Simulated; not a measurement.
# GaSe: from bands to localised orbitals, part 2 of 4

Where do the localised orbitals of GaSe sit, how far are they spread, and how do the settings change that? The runs, in order: PBE, anion s p, 6×6×2; PBE, anion s p, 12×12×2; PBE, anion p, 6×6×2; PBE, all s p, disentangled, 6×6×2; r2SCAN, anion s p, 6×6×2; r2SCAN, anion p, 6×6×2 (level, trial orbitals, Wannier mesh).

Plane waves, PAW.

### Step 3. PBE, anion s p, 12×12×2

input.yaml

```yaml
crystal:
  lattice:
    - [3.7538612271, 0.0, 0.0]
    - [-1.8769306136, 3.2509391849, 0.0]
    - [0.0, 0.0, 16.1141079433]
  atoms:
    - { symbol: Ga, position: [0.3333333333, 0.6666666667, 0.174542502] }
    - { symbol: Ga, position: [0.6666666667, 0.3333333333, 0.674542502] }
    - { symbol: Ga, position: [0.3333333333, 0.6666666667, 0.325457498] }
    - { symbol: Ga, position: [0.6666666667, 0.3333333333, 0.825457498] }
    - { symbol: Se, position: [0.3333333333, 0.6666666667, 0.6026783694] }
    - { symbol: Se, position: [0.6666666667, 0.3333333333, 0.1026783694] }
    - { symbol: Se, position: [0.3333333333, 0.6666666667, 0.8973216306] }
    - { symbol: Se, position: [0.6666666667, 0.3333333333, 0.3973216306] }
kpoints:
  mp_grid: { grid: [6, 6, 2] }
  band_path:
    path:
      - [[0.0, 0.0, 0.0], [0.5, 4.474431127203e-17, 0.0], [0.3333333333333, 0.3333333333333, 0.0], [0.0, 0.0, 0.0], [0.0, 0.0, 0.5], [0.5, 4.474431127203e-17, 0.5], [0.3333333333333, 0.3333333333333, 0.5], [0.0, 0.0, 0.5]]
      - [[0.5, 4.474431127203e-17, 0.5], [0.5, 4.474431127203e-17, 0.0]]
      - [[0.3333333333333, 0.3333333333333, 0.5], [0.3333333333333, 0.3333333333333, 0.0]]
    npoints: 10
hamiltonian:
  xc: pbe
scf:
  occupations: { method: fixed }
  n_extra_bands: 6
output:
  forces: false
  stress: false
  eigenvalues: true
  wannier:
    kmesh: [12, 12, 2]
    projections: [{ species: Se, l: s, shell: 4 }, { species: Se, l: p, shell: 4 }]
    minimise: true
    write_hr: true
    conv_tol: 1.0e-08
    max_iter: 3000
```

On the command line:

```
> dft run input.yaml --threads 4 --pin off --max-ram 5529MiB --backend cpu --events-out ev --progress --plain --runs-dir out
```

Output (excerpt; [...] marks lines left out):

```text
Warning: RAYON_NUM_THREADS=4 ignored (pool sized by the plan → 4); use --threads N
scf.n_extra_bands = 6 over 58 filled bands (N_el = 116.0): the run solves 64 bands
[...]
Pseudopotentials: kind: paw
Pseudopotential: Ga, paw, valence charge 13, recommended cutoff 420 eV (normal), Ga.paw
Pseudopotential: Se, paw, valence charge 16, recommended cutoff 420 eV (normal), Se.paw
Functional definition: PBE
[...]
Crystal: 8 atoms, lattice volume = 196.650 Å³
[...]
SCF converged after 7 iterations
Free energy (F): -37012.987469 eV
[...]
E sigma→0 (E₀):  -37012.987469 eV
Fermi energy:    7.300477 eV
[...]
--- Band table (eV; the first three rows and the last of 14) ---
[...]
Wannier search: line search 1 of at most 3000: gauge-dependent spread (as the search counts it) 9.4462458 Å², largest recent change 1.8e0 Å² and fall left 4.0e-2 Å² against conv_tol 1.0e-8 Å², 0 stops escaped
```

It took 23 s on 4 threads of Arm Neoverse V2, shared host; peak memory 1.6 GiB.

wannier.win names the bands that the functions span: 41-44, combinations of 45-58 (counted from 1; 58 are filled). Combinations are drawn from entangled bands, so such a model needn't follow any one band.

The head of wannier.spreads.toml:

```toml
omega_i_ang2 = 31.910575146597466
omega_d_ang2 = 0.03462038658977272
omega_od_ang2 = 2.5331250903842992
omega_total_ang2 = 34.47832062357154
least_projectability = 0.7115430880235534
b_vectors_match_mmn = true
n_iter = 26
converged = true
rejected_fitted_steps = 0
```

The functions (centres in Å, on-site energies from the top of the filled bands):

```tsv
n	x	y	z	spread (Å²)	on-site (eV)	nearest atoms	distance (Å)
1	0.000	2.167	9.372	2.128	-5.939	Se5	0.34
2	1.877	1.084	1.315	2.128	-5.939	Se6	0.34
3	0.000	2.167	14.800	2.128	-5.939	Se7	0.34
4	1.877	1.084	6.742	2.128	-5.939	Se8	0.34
5	0.639	1.799	10.164	2.164	-6.142	Se5	0.86
6	-0.639	1.799	10.164	2.164	-6.142	Se5	0.86
7	0.000	2.905	10.164	2.164	-6.142	Se5	0.86
8	1.238	1.452	2.107	2.164	-6.142	Se6	0.86
9	2.515	1.452	2.107	2.164	-6.142	Se6	0.86
10	1.877	0.346	2.107	2.164	-6.142	Se6	0.86
11	-0.639	1.799	14.007	2.164	-6.142	Se7	0.86
12	0.639	1.799	14.007	2.164	-6.142	Se7	0.86
13	0.000	2.905	14.007	2.164	-6.142	Se7	0.86
14	2.515	1.452	5.950	2.164	-6.142	Se8	0.86
15	1.238	1.452	5.950	2.164	-6.142	Se8	0.86
16	1.877	0.346	5.950	2.164	-6.142	Se8	0.86
```

Along the path each interpolated band stays within 0.00, 0.00, 0.00, 0.00, 0.66, 0.65, 0.96, 0.96, 0.33, 0.33, 0.20, 0.10 and so on, 0.24 at most for the rest, eV of the nearest computed level, from the lowest band up.

### Step 4. PBE, anion p, 6×6×2

Changes to input.yaml since step 3:

```diff
@@ -32,4 +32,4 @@
   wannier:
-    kmesh: [12, 12, 2]
-    projections: [{ species: Se, l: s, shell: 4 }, { species: Se, l: p, shell: 4 }]
+    kmesh: [6, 6, 2]
+    projections: [{ species: Se, l: p, shell: 4 }]
     minimise: true
```

On the command line:

```
> dft run input.yaml --threads 4 --pin off --max-ram 5529MiB --backend cpu --events-out ev --progress --plain --runs-dir out
```

Output:

```text
Warning: RAYON_NUM_THREADS=4 ignored (pool sized by the plan → 4); use --threads N
scf.n_extra_bands = 6 over 58 filled bands (N_el = 116.0): the run solves 64 bands
Engine: dft, aarch64-unknown-linux-gnu
Pseudopotentials: kind: paw
Pseudopotential: Ga, paw, valence charge 13, recommended cutoff 420 eV (normal), Ga.paw
Pseudopotential: Se, paw, valence charge 16, recommended cutoff 420 eV (normal), Se.paw
Functional definition: PBE
  parameter kappa = 0.804
  parameter beta = 0.06672455060314922
  exchange = pbe_x(kappa = kappa, mu = beta*pi^2/3)
  correlation = pbe_c(beta = beta)
Crystal: 8 atoms, lattice volume = 196.650 Å³
Basis set: ecut = 420 eV, 3893 PW (Γ)
Bands: 64, of which v1, the nominal top of the filled ones, is band 58 counted from 1 (57 counted from 0)
Symmetry: 24 space group operations
Space group: P63/mmc (ITA 194), of the structure as read, at distance tolerance 5.8e-5 Å
k-points: 14 of 72
Non-local potential: Ga, projectors of the file, l = 0: 2, l = 1: 2, l = 2: 3, l = 3: 1
Non-local potential: Se, projectors of the file, l = 0: 2, l = 1: 2, l = 2: 3, l = 3: 1
PAW form: soft (Blöchl's): semilocal exchange-correlation on the pseudo side does not see the compensation charge
PAW one-centre angular grid: Ga, 590 points (default); XC on 64 Gauss nodes
PAW one-centre angular grid: Se, 590 points (default); XC on 64 Gauss nodes
Initial density: superposition of atomic densities (neutral atoms: chi_scale 0, normalization atom), corrected by the library's trained network
Initial wavefunctions: pseudopotential atomic-orbital guess
Functional: x = pbe(κ = 0.804, μ = 0.2195149727645171), c = pbe(β = 0.06672455060314922)
SCF iter   1: F=—  HF=-37012.990256 eV  |F-HF|=—  |Δ(HF+E_count)|=         —  Δρ=1.28e-3  dr2=2.26e-3  ethr=1.77e-3  ⟨swp⟩=4.9  Hψ=2942  notcnv=0  defer=48
preconditioner: auto → Resta (q_TF=auto, 2.499 Å⁻¹)  ε∞=3.9  [insulator: Δε(μ)=0.988 eV  Ē_g=13.448 eV  n_scr=66 (ndim 8)  ℏωp=23.1 eV  f_vac=0.110  ε∞_Penn≈3.9]
SCF iter   2: F=—  HF=-37012.987145 eV  |F-HF|=—  |Δ(HF+E_count)|=   3.11e-3  Δρ=7.16e-4  dr2=6.89e-4  ethr=1.95e-6  ⟨swp⟩=2.0  Hψ=1932  notcnv=0  defer=56
SCF iter   3: F=—  HF=-37012.987304 eV  |F-HF|=—  |Δ(HF+E_count)|=   1.59e-4  Δρ=3.34e-4  dr2=1.51e-4  ethr=5.94e-7  ⟨swp⟩=2.0  Hψ=1428  notcnv=0  defer=56
SCF iter   4: F=—  HF=-37012.987403 eV  |F-HF|=—  |Δ(HF+E_count)|=   9.84e-5  Δρ=8.05e-5  dr2=8.99e-6  ethr=1.30e-7  ⟨swp⟩=2.0  Hψ=1408  notcnv=0  defer=35
SCF iter   5: F=—  HF=-37012.987467 eV  |F-HF|=—  |Δ(HF+E_count)|=   6.43e-5  Δρ=2.30e-5  dr2=1.32e-6  ethr=7.75e-9  ⟨swp⟩=2.0  Hψ=1681  notcnv=0  defer=27
SCF iter   6: F=—  HF=-37012.987468 eV  |F-HF|=—  |Δ(HF+E_count)|=   1.63e-6  Δρ=1.08e-5  dr2=3.35e-7  ethr=1.14e-9  ⟨swp⟩=2.0  Hψ=1681  notcnv=0  defer=27
SCF iter   7: F=-37012.987469 eV  HF=-37012.987469 eV  |F-HF|=5.30e-8  |Δ(HF+E_count)|=   3.65e-7  Δρ=3.94e-6  dr2=3.80e-8  ethr=8.62e-11  ⟨swp⟩=8.6  Hψ=3446  notcnv=0
SCF 1 converged in 7 iterations: F = -37012.987469 eV  dr2 = 3.80e-8
NSCF: frozen V_eff on 93 k-points
NSCF: frozen V_eff on 18 k-points
the Wannier pass solved 18 of the 72 points of its mesh, and has the states at the others by symmetry: states obtained by the crystal's operations at points that were solved too leave a residual of 4.38e-13 eV (read by the count's bands and the next), within 8.33e-6 eV
SCF converged after 7 iterations
Free energy (F): -37012.987469 eV
Harris-Foulkes:  -37012.987469 eV  (|F-HF|=5.30e-8)
Internal energy: -37012.987469 eV  (E = F + TS)
E sigma→0 (E₀):  -37012.987469 eV
Fermi energy:    7.300477 eV
--- Per-component energies (eV) ---
  E_band       = -1868.363686
  E_kinetic    = 937.703585
  E_local      = -19021.200833  (includes V_loc(G=0)·N_el)
  E_nonlocal   = -684.910743
  E_hartree    = 9145.806871
  E_xc         = -693.729216
  E_vxc        = -625.154937  (∫ρ·V_xc dr)
  E_paw        = -15599.044174  (= ΣΔE_a)
  E_vpaw       = -766.422507  (= ΣTr[D̂ρ^β])
  E_aug_tail   = -0.002822  (compensation charges beyond the density's cutoff)
  E_ewald      = -11097.610137
  E_smearing   = -0.000000  (= −TS)
  E_closure    = -0.000000  (closes the sum)
  Σ components = -37012.987469   (vs F -37012.987469, Δ=0.00e0)
--- Band table (eV; the first three rows and the last of 14) ---
  k-point 0: bands = ["-40.4147", "-40.4147", "-40.4147", "-40.4147", "-40.4147", "-40.4147", "-40.4147", "-40.4147", "-40.3727", "-40.3727", "-40.3727", "-40.3727", "-40.3726", "-40.3726", "-40.3726", "-40.3726", "-40.3577", "-40.3577", "-40.3576", "-40.3576", "-7.8585", "-7.8578", "-7.7288", "-7.7288", "-7.7287", "-7.7287", "-7.6664", "-7.6664", "-7.6664", "-7.6664", "-7.6642", "-7.6642", "-7.6641", "-7.6641", "-7.5283", "-7.5176", "-7.5061", "-7.5061", "-7.5060", "-7.5060", "-6.9778", "-6.8124", "-6.7384", "-6.5630", "0.2236", "0.5806", "2.6447", "3.6441", "5.7712", "5.8637", "5.8637", "5.9669", "5.9669", "5.9923", "5.9923", "6.1012", "6.1012", "7.3005", "8.2903", "9.1767", "9.4907", "9.6076", "11.2667", "11.2667"]
  k-point 1: bands = ["-40.4147", "-40.4147", "-40.4147", "-40.4147", "-40.4147", "-40.4147", "-40.4147", "-40.4147", "-40.3727", "-40.3727", "-40.3727", "-40.3727", "-40.3726", "-40.3726", "-40.3726", "-40.3726", "-40.3577", "-40.3577", "-40.3576", "-40.3576", "-7.8581", "-7.8581", "-7.7288", "-7.7288", "-7.7288", "-7.7288", "-7.6664", "-7.6664", "-7.6664", "-7.6664", "-7.6641", "-7.6641", "-7.6641", "-7.6641", "-7.5231", "-7.5231", "-7.5061", "-7.5061", "-7.5061", "-7.5061", "-6.9210", "-6.9210", "-6.6246", "-6.6246", "0.3825", "0.3825", "3.1040", "3.1040", "5.8966", "5.8966", "5.8966", "5.8966", "6.0654", "6.0654", "6.0654", "6.0654", "6.4729", "6.4729", "8.8679", "8.8679", "9.5396", "9.5396", "11.3025", "11.3025"]
  k-point 2: bands = ["-40.4147", "-40.4147", "-40.4147", "-40.4147", "-40.4145", "-40.4145", "-40.4145", "-40.4145", "-40.3727", "-40.3727", "-40.3727", "-40.3727", "-40.3726", "-40.3726", "-40.3726", "-40.3726", "-40.3576", "-40.3576", "-40.3575", "-40.3575", "-7.8679", "-7.8653", "-7.7922", "-7.7871", "-7.7513", "-7.7430", "-7.7257", "-7.7256", "-7.6692", "-7.6692", "-7.6568", "-7.6568", "-7.6550", "-7.6550", "-7.5480", "-7.5452", "-7.5081", "-7.5080", "-7.4443", "-7.4442", "-6.6542", "-6.5026", "-6.4515", "-6.2859", "0.3954", "0.6464", "2.7433", "3.1251", "4.1643", "4.3666", "4.4314", "5.1006", "5.4267", "5.5554", "5.6010", "5.7423", "6.1746", "7.0210", "9.5890", "9.7911", "9.9066", "10.0875", "11.2729", "11.4932"]
  k-point 13: bands = ["-40.4143", "-40.4143", "-40.4143", "-40.4143", "-40.4142", "-40.4142", "-40.4142", "-40.4142", "-40.3729", "-40.3729", "-40.3728", "-40.3728", "-40.3728", "-40.3728", "-40.3727", "-40.3727", "-40.3572", "-40.3572", "-40.3572", "-40.3572", "-7.9517", "-7.9517", "-7.8774", "-7.8774", "-7.8153", "-7.8153", "-7.7386", "-7.7386", "-7.6673", "-7.6673", "-7.6432", "-7.6432", "-7.6272", "-7.6272", "-7.5387", "-7.5387", "-7.5324", "-7.5324", "-7.3836", "-7.3836", "-5.2257", "-5.2257", "-5.1374", "-5.1374", "-0.1191", "-0.1191", "0.8834", "0.8834", "2.5551", "2.5551", "3.0053", "3.0053", "4.3358", "4.3358", "4.6990", "4.6990", "5.3201", "5.3201", "9.0740", "9.0740", "9.9134", "9.9134", "11.4281", "11.4281"]
Wannier search: line search 1 of at most 3000: gauge-dependent spread (as the search counts it) 1.1776822 Å², largest recent change 2.4e-1 Å² and fall left 1.9e-3 Å² against conv_tol 1.0e-8 Å², 0 stops escaped
```

Wall time 13 s (4 threads of Arm Neoverse V2, shared host); peak memory 0.89 GiB.

wannier.win, as written (k points left out):

```
! dft wannier90 interface
! projections by site (counted from 0) and shell: 4 4P, 5 4P, 6 4P, 7 4P
! states of the run's bands (counted from 1): combinations of 45-58
! their least projectability: 0.6580
num_bands = 12
num_wann  = 12
num_iter  = 2000
conv_tol = 1e-8
conv_window = 5
guiding_centres = true
write_hr = true

begin unit_cell_cart
Ang
  3.7538612270711176  2.8867568060581016e-11  0.0
  -1.8769306135605588  3.250939184910579  0.0
  0.0  0.0  16.1141079433
end unit_cell_cart

begin atoms_frac
Ga  0.3333333333333333  0.6666666666666666  0.174542502
Ga  0.6666666666666666  0.3333333333333333  0.674542502
Ga  0.3333333333333333  0.6666666666666666  0.325457498
Ga  0.6666666666666666  0.3333333333333333  0.825457498
Se  0.3333333333333333  0.6666666666666666  0.6026783694
Se  0.6666666666666666  0.3333333333333333  0.1026783694
Se  0.3333333333333333  0.6666666666666666  0.8973216306
Se  0.6666666666666666  0.3333333333333333  0.3973216306
end atoms_frac

mp_grid = 6 6 2
```

wannier.win names the bands that the functions span: combinations of 45-58 (counted from 1; 58 are filled). Combinations are drawn from entangled bands, so such a model needn't follow any one band.

The head of wannier.spreads.toml:

```toml
omega_i_ang2 = 31.9941521547087
omega_d_ang2 = 0.06126759085818542
omega_od_ang2 = 0.6780891243618126
omega_total_ang2 = 32.7335088699287
least_projectability = 0.6579957634668643
b_vectors_match_mmn = true
n_iter = 27
converged = true
rejected_fitted_steps = 0
```

The functions (centres in Å, on-site energies from the top of the filled bands):

```tsv
n	x	y	z	spread (Å²)	on-site (eV)	nearest atoms	distance (Å)
1	0.267	2.013	9.961	2.728	-3.699	Se5	0.40
2	-0.267	2.013	9.961	2.728	-3.699	Se5	0.40
3	0.000	2.475	9.961	2.728	-3.699	Se5	0.40
4	2.144	1.238	1.904	2.728	-3.699	Se6	0.40
5	1.610	1.238	1.904	2.728	-3.699	Se6	0.40
6	1.877	0.776	1.904	2.728	-3.699	Se6	0.40
7	0.267	2.013	14.211	2.728	-3.699	Se7	0.40
8	-0.267	2.013	14.211	2.728	-3.699	Se7	0.40
9	0.000	2.475	14.211	2.728	-3.699	Se7	0.40
10	1.610	1.238	6.153	2.728	-3.699	Se8	0.40
11	2.144	1.238	6.153	2.728	-3.699	Se8	0.40
12	1.877	0.776	6.153	2.728	-3.699	Se8	0.40
```

The largest hoppings ⟨m, 0|H|n, R⟩, one of each Hermitian pair (signs follow the phases of the functions):

```tsv
m	n	R	distance (Å)	t (eV)
4	6	1 1 0	3.22	0.719
4	5	1 0 0	3.22	0.719
9	7	0 1 0	3.22	0.719
7	8	1 0 0	3.22	-0.719
11	12	1 1 0	3.22	0.719
3	2	1 1 0	3.22	0.719
1	2	1 0 0	3.22	0.719
3	1	0 1 0	3.22	-0.719
10	12	0 1 0	3.22	-0.719
9	8	1 1 0	3.22	0.719
11	10	1 0 0	3.22	0.719
5	6	0 1 0	3.22	-0.719
4	4	1 0 0	3.75	0.345
12	12	0 1 0	3.75	0.345
```

Interpolated bands at the corners of the path, eV from the top of the filled bands (the lowest 4 left out):

```tsv
point	e5	e6	e7	e8	e9	e10	e11	e12
Γ	-1.44	-1.44	-1.33	-1.33	-1.31	-1.31	-1.20	-1.20
M	-3.80	-3.32	-2.82	-2.82	-2.67	-2.57	-2.40	-2.28
K	-4.81	-4.63	-4.43	-4.20	-3.03	-3.03	-2.26	-2.26
Γ	-1.44	-1.44	-1.33	-1.33	-1.31	-1.31	-1.20	-1.20
A	-1.40	-1.40	-1.40	-1.40	-1.24	-1.24	-1.24	-1.24
L	-3.62	-3.62	-2.77	-2.77	-2.51	-2.51	-2.46	-2.46
H	-4.75	-4.75	-4.30	-4.30	-2.96	-2.96	-2.19	-2.19
A	-1.40	-1.40	-1.40	-1.40	-1.24	-1.24	-1.24	-1.24
L	-3.62	-3.62	-2.77	-2.77	-2.51	-2.51	-2.46	-2.46
M	-3.80	-3.32	-2.82	-2.82	-2.67	-2.57	-2.40	-2.28
H	-4.75	-4.75	-4.30	-4.30	-2.96	-2.96	-2.19	-2.19
K	-4.81	-4.63	-4.43	-4.20	-3.03	-3.03	-2.26	-2.26
```

Along the path each interpolated band stays within 0.39, 0.30, 0.88, 0.89, 0.49, 0.49, 0.54, 0.13, 0.24, 0.17, 0.21, 0.21 eV of the nearest computed level, from the lowest band up.

[end of part 2 of 4]
